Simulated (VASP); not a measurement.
# Sc (P-1) in VASP: further runs, part 3 of 7

VASP 6.6.1. Earlier steps stand in the parts before.

**30. Equation of state, PBEsol, 23.62 Å³/atom**

Contents of INCAR:

```
PREC = Accurate
ENCUT = 300
EDIFF = 1E-6
ISMEAR = 1
SIGMA = 0.2
LREAL = F
LASPH = T
NELM = 100
ALGO = Normal
ISIF = 2
LWAVE = F
LCHARG = F
GGA = PS
ADDGRID = F
```

Contents of KPOINTS:

```
Automatic mesh
0
Gamma
  6 6 6
```

Contents of POSCAR:

```
Sc
1.0
    3.1696164235      0.0000000000      0.0000000000
    1.4869339934      2.8154099469      0.0000000000
    1.5333461536      0.9170881146      2.6471674603
Sc
1
Direct
    0.0000000000      0.0000000000      0.0000000000
```

Potentials or basis: VASP PAW PBE potentials, release 64 (Sc_sv).

The run is started by

```bash
cat potpaw_PBE.64/Sc_sv/POTCAR > POTCAR
mpirun -np 1 vasp_std > vasp.out
```

It took 5.1 s on 1 thread of Intel Xeon 6975P-C (Granite Rapids), shared host; peak memory 0.12 GiB.

These settings aren't checked as converged: the numbers below hold their error.

Results:

```
Free energy            : -6.5636 eV
Pressure               : -0.5 GPa
Band gap on the k mesh : none (metal or under the smearing width)
```

Caveat: the k mesh is coarse (spacing up to 0.40 Å⁻¹), so the values aren't converged; the PAW data sets were made with another functional, which shifts forces and pressure a little.

**31. Equation of state, PBEsol, 25.08 Å³/atom**

INCAR is that of step 30.

KPOINTS is that of step 30.

Contents of POSCAR:

```
Sc
1.0
    3.2336663350      0.0000000000      0.0000000000
    1.5169811594      2.8723022436      0.0000000000
    1.5643311917      0.9356201402      2.7006600029
Sc
1
Direct
    0.0000000000      0.0000000000      0.0000000000
```

The run is started by

```bash
cat potpaw_PBE.64/Sc_sv/POTCAR > POTCAR
mpirun -np 1 vasp_std > vasp.out
```

Wall time 5.1 s (1 thread of Intel Xeon 6975P-C (Granite Rapids), shared host); peak memory 0.12 GiB.

The run converged, but some of its settings lie outside the range that counts as converged, so its numbers aren't taken as properties of the crystal.

What came out:

- Free energy: -6.5497 eV
- Pressure: -3.5 GPa
- Band gap on the k mesh: none (metal or under the smearing width)

Caveat: the k mesh is coarse (spacing up to 0.39 Å⁻¹), so the values aren't converged; the PAW data sets were made with another functional, which shifts forces and pressure a little.

**32. Equation of state, PBEsol, 23.62 Å³/atom**

Edit INCAR of step 31 so:

```diff
@@ -1,3 +1,3 @@
 PREC = Accurate
-ENCUT = 300
+ENCUT = 350
 EDIFF = 1E-6
```

KPOINTS is that of step 31.

Contents of POSCAR:

```
Sc
1.0
    3.1696164235      0.0000000000      0.0000000000
    1.4869339934      2.8154099469      0.0000000000
    1.5333461536      0.9170881146      2.6471674603
Sc
1
Direct
    0.0000000000      0.0000000000      0.0000000000
```

The run is started by

```bash
cat potpaw_PBE.64/Sc_sv/POTCAR > POTCAR
mpirun -np 1 vasp_std > vasp.out
```

Wall time 6.1 s (1 thread of Intel Xeon 6975P-C (Granite Rapids), shared host); peak memory 0.13 GiB.

These settings aren't checked as converged: the numbers below hold their error.

What came out:

```
Free energy            : -6.5626 eV
Pressure               : -0.3 GPa
Band gap on the k mesh : none (metal or under the smearing width)
```

Caveat: the k mesh is coarse (spacing up to 0.40 Å⁻¹), so the values aren't converged; the PAW data sets were made with another functional, which shifts forces and pressure a little.

**33. Equation of state, PBEsol, 25.08 Å³/atom**

INCAR is that of step 32.

KPOINTS is that of step 32.

Contents of POSCAR:

```
Sc
1.0
    3.2336663350      0.0000000000      0.0000000000
    1.5169811594      2.8723022436      0.0000000000
    1.5643311917      0.9356201402      2.7006600029
Sc
1
Direct
    0.0000000000      0.0000000000      0.0000000000
```

Potentials or basis: VASP PAW PBE potentials, release 64 (Sc_sv).

The run is started by

```bash
cat potpaw_PBE.64/Sc_sv/POTCAR > POTCAR
mpirun -np 1 vasp_std > vasp.out
```

Run time: 6.2 s. Hardware: 1 thread of Intel Xeon 6975P-C (Granite Rapids), shared host; peak memory 0.13 GiB.

These settings aren't checked as converged: the numbers below hold their error.

Results:

* Free energy: -6.5486 eV
* Pressure: -3.3 GPa
* Band gap on the k mesh: none (metal or under the smearing width)

Caveat: the k mesh is coarse (spacing up to 0.39 Å⁻¹), so the values aren't converged; the PAW data sets were made with another functional, which shifts forces and pressure a little.

**34. Equation of state, PBEsol, 23.62 Å³/atom**

Edit INCAR of step 33 so:

```diff
@@ -1,3 +1,3 @@
 PREC = Accurate
-ENCUT = 350
+ENCUT = 400
 EDIFF = 1E-6
```

KPOINTS is that of step 33.

Contents of POSCAR:

```
Sc
1.0
    3.1696164235      0.0000000000      0.0000000000
    1.4869339934      2.8154099469      0.0000000000
    1.5333461536      0.9170881146      2.6471674603
Sc
1
Direct
    0.0000000000      0.0000000000      0.0000000000
```

The run is started by

```bash
cat potpaw_PBE.64/Sc_sv/POTCAR > POTCAR
mpirun -np 1 vasp_std > vasp.out
```

Run time: 6.6 s. Hardware: 1 thread of Intel Xeon 6975P-C (Granite Rapids), shared host; peak memory 0.14 GiB.

The run converged, but some of its settings lie outside the range that counts as converged, so its numbers aren't taken as properties of the crystal.

What came out:

```yaml
Free_energy: -6.5626 eV
Pressure: -0.1 GPa
Band_gap_on_the_k_mesh: none (metal or under the smearing width)
```

Caveat: the k mesh is coarse (spacing up to 0.40 Å⁻¹), so the values aren't converged; the PAW data sets were made with another functional, which shifts forces and pressure a little.

**35. Equation of state, PBEsol, 25.08 Å³/atom**

INCAR is that of step 34.

KPOINTS is that of step 34.

Contents of POSCAR:

```
Sc
1.0
    3.2336663350      0.0000000000      0.0000000000
    1.5169811594      2.8723022436      0.0000000000
    1.5643311917      0.9356201402      2.7006600029
Sc
1
Direct
    0.0000000000      0.0000000000      0.0000000000
```

The run is started by

```bash
cat potpaw_PBE.64/Sc_sv/POTCAR > POTCAR
mpirun -np 1 vasp_std > vasp.out
```

It took 6.5 s on 1 thread of Intel Xeon 6975P-C (Granite Rapids), shared host; peak memory 0.14 GiB.

The run converged, but some of its settings lie outside the range that counts as converged, so its numbers aren't taken as properties of the crystal.

What came out:

* Free energy: -6.5486 eV
* Pressure: -3.1 GPa
* Band gap on the k mesh: none (metal or under the smearing width)

Caveat: the k mesh is coarse (spacing up to 0.39 Å⁻¹), so the values aren't converged; the PAW data sets were made with another functional, which shifts forces and pressure a little.

**36. Equation of state, PBEsol, 23.62 Å³/atom**

Edit INCAR of step 35 so:

```diff
@@ -4,3 +4,3 @@
 ISMEAR = 1
-SIGMA = 0.2
+SIGMA = 0.4
 LREAL = F
```

KPOINTS is that of step 35.

Contents of POSCAR:

```
Sc
1.0
    3.1696164235      0.0000000000      0.0000000000
    1.4869339934      2.8154099469      0.0000000000
    1.5333461536      0.9170881146      2.6471674603
Sc
1
Direct
    0.0000000000      0.0000000000      0.0000000000
```

Potentials or basis: VASP PAW PBE potentials, release 64 (Sc_sv).

The run is started by

```bash
cat potpaw_PBE.64/Sc_sv/POTCAR > POTCAR
mpirun -np 1 vasp_std > vasp.out
```

Wall time 6.9 s (1 thread of Intel Xeon 6975P-C (Granite Rapids), shared host); peak memory 0.14 GiB.

These settings aren't checked as converged: the numbers below hold their error.

Results:

| Property | Result |
| --- | --- |
| Free energy | -6.5591 eV |
| Pressure | -0.1 GPa |
| Band gap on the k mesh | none (metal or under the smearing width) |

Caveat: the k mesh is coarse (spacing up to 0.40 Å⁻¹), so the values aren't converged; the PAW data sets were made with another functional, which shifts forces and pressure a little.

**37. Equation of state, PBEsol, 25.08 Å³/atom**

INCAR is that of step 36.

KPOINTS is that of step 36.

Contents of POSCAR:

```
Sc
1.0
    3.2336663350      0.0000000000      0.0000000000
    1.5169811594      2.8723022436      0.0000000000
    1.5643311917      0.9356201402      2.7006600029
Sc
1
Direct
    0.0000000000      0.0000000000      0.0000000000
```

The run is started by

```bash
cat potpaw_PBE.64/Sc_sv/POTCAR > POTCAR
mpirun -np 1 vasp_std > vasp.out
```

Wall time 7 s (1 thread of Intel Xeon 6975P-C (Granite Rapids), shared host); peak memory 0.14 GiB.

The run converged, but some of its settings lie outside the range that counts as converged, so its numbers aren't taken as properties of the crystal.

What came out:

| Quantity | Value |
| --- | --- |
| Free energy | -6.5455 eV |
| Pressure | -3.0 GPa |
| Band gap on the k mesh | none (metal or under the smearing width) |

Caveat: the k mesh is coarse (spacing up to 0.39 Å⁻¹), so the values aren't converged; the PAW data sets were made with another functional, which shifts forces and pressure a little.

**38. Equation of state, PBEsol, 23.62 Å³/atom**

Edit INCAR of step 37 so:

```diff
@@ -4,3 +4,3 @@
 ISMEAR = 1
-SIGMA = 0.4
+SIGMA = 0.1
 LREAL = F
```

KPOINTS is that of step 37.

Contents of POSCAR:

```
Sc
1.0
    3.1696164235      0.0000000000      0.0000000000
    1.4869339934      2.8154099469      0.0000000000
    1.5333461536      0.9170881146      2.6471674603
Sc
1
Direct
    0.0000000000      0.0000000000      0.0000000000
```

The run is started by

```bash
cat potpaw_PBE.64/Sc_sv/POTCAR > POTCAR
mpirun -np 1 vasp_std > vasp.out
```

It took 8.2 s on 1 thread of Intel Xeon 6975P-C (Granite Rapids), shared host; peak memory 0.14 GiB.

The run converged, but some of its settings lie outside the range that counts as converged, so its numbers aren't taken as properties of the crystal.

What came out:

- Free energy: -6.5622 eV
- Pressure: 0.0 GPa
- Band gap on the k mesh: none (metal or under the smearing width)

Caveat: the k mesh is coarse (spacing up to 0.40 Å⁻¹), so the values aren't converged; the PAW data sets were made with another functional, which shifts forces and pressure a little.

**39. Equation of state, PBEsol, 25.08 Å³/atom**

INCAR is that of step 38.

KPOINTS is that of step 38.

Contents of POSCAR:

```
Sc
1.0
    3.2336663350      0.0000000000      0.0000000000
    1.5169811594      2.8723022436      0.0000000000
    1.5643311917      0.9356201402      2.7006600029
Sc
1
Direct
    0.0000000000      0.0000000000      0.0000000000
```

Potentials or basis: VASP PAW PBE potentials, release 64 (Sc_sv).

The run is started by

```bash
cat potpaw_PBE.64/Sc_sv/POTCAR > POTCAR
mpirun -np 1 vasp_std > vasp.out
```

Wall time 7 s (1 thread of Intel Xeon 6975P-C (Granite Rapids), shared host); peak memory 0.14 GiB.

The run converged, but some of its settings lie outside the range that counts as converged, so its numbers aren't taken as properties of the crystal.

Results:

| Item | Value |
| --- | --- |
| Free energy | -6.5488 eV |
| Pressure | -3.1 GPa |
| Band gap on the k mesh | none (metal or under the smearing width) |

Caveat: the k mesh is coarse (spacing up to 0.39 Å⁻¹), so the values aren't converged; the PAW data sets were made with another functional, which shifts forces and pressure a little.

**40. Equation of state, PBEsol, 23.62 Å³/atom**

Edit INCAR of step 39 so:

```diff
@@ -4,3 +4,3 @@
 ISMEAR = 1
-SIGMA = 0.1
+SIGMA = 0.05
 LREAL = F
```

KPOINTS is that of step 39.

Contents of POSCAR:

```
Sc
1.0
    3.1696164235      0.0000000000      0.0000000000
    1.4869339934      2.8154099469      0.0000000000
    1.5333461536      0.9170881146      2.6471674603
Sc
1
Direct
    0.0000000000      0.0000000000      0.0000000000
```

The run is started by

```bash
cat potpaw_PBE.64/Sc_sv/POTCAR > POTCAR
mpirun -np 1 vasp_std > vasp.out
```

Run time: 6.7 s. Hardware: 1 thread of Intel Xeon 6975P-C (Granite Rapids), shared host; peak memory 0.14 GiB.

The run converged, but some of its settings lie outside the range that counts as converged, so its numbers aren't taken as properties of the crystal.

What came out:

| Quantity | Value |
| --- | --- |
| Free energy | -6.5615 eV |
| Pressure | 0.0 GPa |
| Band gap on the k mesh | none (metal or under the smearing width) |

Caveat: the k mesh is coarse (spacing up to 0.40 Å⁻¹), so the values aren't converged; the PAW data sets were made with another functional, which shifts forces and pressure a little.

**41. Equation of state, PBEsol, 25.08 Å³/atom**

INCAR is that of step 40.

KPOINTS is that of step 40.

Contents of POSCAR:

```
Sc
1.0
    3.2336663350      0.0000000000      0.0000000000
    1.5169811594      2.8723022436      0.0000000000
    1.5643311917      0.9356201402      2.7006600029
Sc
1
Direct
    0.0000000000      0.0000000000      0.0000000000
```

The run is started by

```bash
cat potpaw_PBE.64/Sc_sv/POTCAR > POTCAR
mpirun -np 1 vasp_std > vasp.out
```

Wall time 7 s (1 thread of Intel Xeon 6975P-C (Granite Rapids), shared host); peak memory 0.14 GiB.

The run converged, but some of its settings lie outside the range that counts as converged, so its numbers aren't taken as properties of the crystal.

Results:

```
Free energy            : -6.5481 eV
Pressure               : -3.0 GPa
Band gap on the k mesh : none (metal or under the smearing width)
```

Caveat: the k mesh is coarse (spacing up to 0.39 Å⁻¹), so the values aren't converged; the PAW data sets were made with another functional, which shifts forces and pressure a little.

**42. Equation of state, PBEsol, 23.62 Å³/atom**

Edit INCAR of step 41 so:

```diff
@@ -4,3 +4,3 @@
 ISMEAR = 1
-SIGMA = 0.05
+SIGMA = 0.02
 LREAL = F
```

KPOINTS is that of step 41.

Contents of POSCAR:

```
Sc
1.0
    3.1696164235      0.0000000000      0.0000000000
    1.4869339934      2.8154099469      0.0000000000
    1.5333461536      0.9170881146      2.6471674603
Sc
1
Direct
    0.0000000000      0.0000000000      0.0000000000
```

Potentials or basis: VASP PAW PBE potentials, release 64 (Sc_sv).

The run is started by

```bash
cat potpaw_PBE.64/Sc_sv/POTCAR > POTCAR
mpirun -np 1 vasp_std > vasp.out
```

It took 7.4 s on 1 thread of Intel Xeon 6975P-C (Granite Rapids), shared host; peak memory 0.14 GiB.

The run converged, but some of its settings lie outside the range that counts as converged, so its numbers aren't taken as properties of the crystal.

What came out:

- Free energy: -6.5612 eV
- Pressure: -0.1 GPa
- Band gap on the k mesh: none (metal or under the smearing width)

Caveat: the k mesh is coarse (spacing up to 0.40 Å⁻¹), so the values aren't converged; the PAW data sets were made with another functional, which shifts forces and pressure a little.

**43. Equation of state, PBEsol, 25.08 Å³/atom**

INCAR is that of step 42.

KPOINTS is that of step 42.

Contents of POSCAR:

```
Sc
1.0
    3.2336663350      0.0000000000      0.0000000000
    1.5169811594      2.8723022436      0.0000000000
    1.5643311917      0.9356201402      2.7006600029
Sc
1
Direct
    0.0000000000      0.0000000000      0.0000000000
```

The run is started by

```bash
cat potpaw_PBE.64/Sc_sv/POTCAR > POTCAR
mpirun -np 1 vasp_std > vasp.out
```

Run time: 7.5 s. Hardware: 1 thread of Intel Xeon 6975P-C (Granite Rapids), shared host; peak memory 0.14 GiB.

The run converged, but some of its settings lie outside the range that counts as converged, so its numbers aren't taken as properties of the crystal.

Results:

```
Free energy            : -6.5477 eV
Pressure               : -3.0 GPa
Band gap on the k mesh : none (metal or under the smearing width)
```

Caveat: the k mesh is coarse (spacing up to 0.39 Å⁻¹), so the values aren't converged; the PAW data sets were made with another functional, which shifts forces and pressure a little.

**44. Equation of state, PBEsol, 23.62 Å³/atom**

Edit INCAR of step 43 so:

```diff
@@ -1,2 +1,2 @@
-PREC = Accurate
+PREC = Low
 ENCUT = 400
@@ -4,3 +4,3 @@
 ISMEAR = 1
-SIGMA = 0.02
+SIGMA = 0.2
 LREAL = F
```

KPOINTS is that of step 43.

Contents of POSCAR:

```
Sc
1.0
    3.1696164235      0.0000000000      0.0000000000
    1.4869339934      2.8154099469      0.0000000000
    1.5333461536      0.9170881146      2.6471674603
Sc
1
Direct
    0.0000000000      0.0000000000      0.0000000000
```

The run is started by

```bash
cat potpaw_PBE.64/Sc_sv/POTCAR > POTCAR
mpirun -np 1 vasp_std > vasp.out
```

Wall time 3.1 s (1 thread of Intel Xeon 6975P-C (Granite Rapids), shared host); peak memory 0.11 GiB.

The run converged, but some of its settings lie outside the range that counts as converged, so its numbers aren't taken as properties of the crystal.

Results:

```yaml
Free_energy: -6.5629 eV
Pressure: 0.0 GPa
Band_gap_on_the_k_mesh: none (metal or under the smearing width)
```

Caveat: the k mesh is coarse (spacing up to 0.40 Å⁻¹), so the values aren't converged; the PAW data sets were made with another functional, which shifts forces and pressure a little.

**45. Equation of state, PBEsol, 25.08 Å³/atom**

INCAR is that of step 44.

KPOINTS is that of step 44.

Contents of POSCAR:

```
Sc
1.0
    3.2336663350      0.0000000000      0.0000000000
    1.5169811594      2.8723022436      0.0000000000
    1.5643311917      0.9356201402      2.7006600029
Sc
1
Direct
    0.0000000000      0.0000000000      0.0000000000
```

Potentials or basis: VASP PAW PBE potentials, release 64 (Sc_sv).

The run is started by

```bash
cat potpaw_PBE.64/Sc_sv/POTCAR > POTCAR
mpirun -np 1 vasp_std > vasp.out
```

It took 3.3 s on 1 thread of Intel Xeon 6975P-C (Granite Rapids), shared host; peak memory 0.11 GiB.

These settings aren't checked as converged: the numbers below hold their error.

Results:

- Free energy: -6.5500 eV
- Pressure: -3.0 GPa
- Band gap on the k mesh: none (metal or under the smearing width)

Caveat: the k mesh is coarse (spacing up to 0.39 Å⁻¹), so the values aren't converged; the PAW data sets were made with another functional, which shifts forces and pressure a little.

**46. Equation of state, PBEsol, 23.62 Å³/atom**

Edit INCAR of step 45 so:

```diff
@@ -1,2 +1,2 @@
-PREC = Low
+PREC = Normal
 ENCUT = 400
```

KPOINTS is that of step 45.

Contents of POSCAR:

```
Sc
1.0
    3.1696164235      0.0000000000      0.0000000000
    1.4869339934      2.8154099469      0.0000000000
    1.5333461536      0.9170881146      2.6471674603
Sc
1
Direct
    0.0000000000      0.0000000000      0.0000000000
```

The run is started by

```bash
cat potpaw_PBE.64/Sc_sv/POTCAR > POTCAR
mpirun -np 1 vasp_std > vasp.out
```

Run time: 3.7 s. Hardware: 1 thread of Intel Xeon 6975P-C (Granite Rapids), shared host; peak memory 0.12 GiB.

The run converged, but some of its settings lie outside the range that counts as converged, so its numbers aren't taken as properties of the crystal.

What came out:

* Free energy: -6.5626 eV
* Pressure: -0.1 GPa
* Band gap on the k mesh: none (metal or under the smearing width)

Caveat: the k mesh is coarse (spacing up to 0.40 Å⁻¹), so the values aren't converged; the PAW data sets were made with another functional, which shifts forces and pressure a little.

**47. Equation of state, PBEsol, 25.08 Å³/atom**

INCAR is that of step 46.

KPOINTS is that of step 46.

Contents of POSCAR:

```
Sc
1.0
    3.2336663350      0.0000000000      0.0000000000
    1.5169811594      2.8723022436      0.0000000000
    1.5643311917      0.9356201402      2.7006600029
Sc
1
Direct
    0.0000000000      0.0000000000      0.0000000000
```

The run is started by

```bash
cat potpaw_PBE.64/Sc_sv/POTCAR > POTCAR
mpirun -np 1 vasp_std > vasp.out
```

Wall time 3.8 s (1 thread of Intel Xeon 6975P-C (Granite Rapids), shared host); peak memory 0.12 GiB.

These settings aren't checked as converged: the numbers below hold their error.

Results:

* Free energy: -6.5486 eV
* Pressure: -3.1 GPa
* Band gap on the k mesh: none (metal or under the smearing width)

Caveat: the k mesh is coarse (spacing up to 0.39 Å⁻¹), so the values aren't converged; the PAW data sets were made with another functional, which shifts forces and pressure a little.

(Part 3 of 7 ends here.)
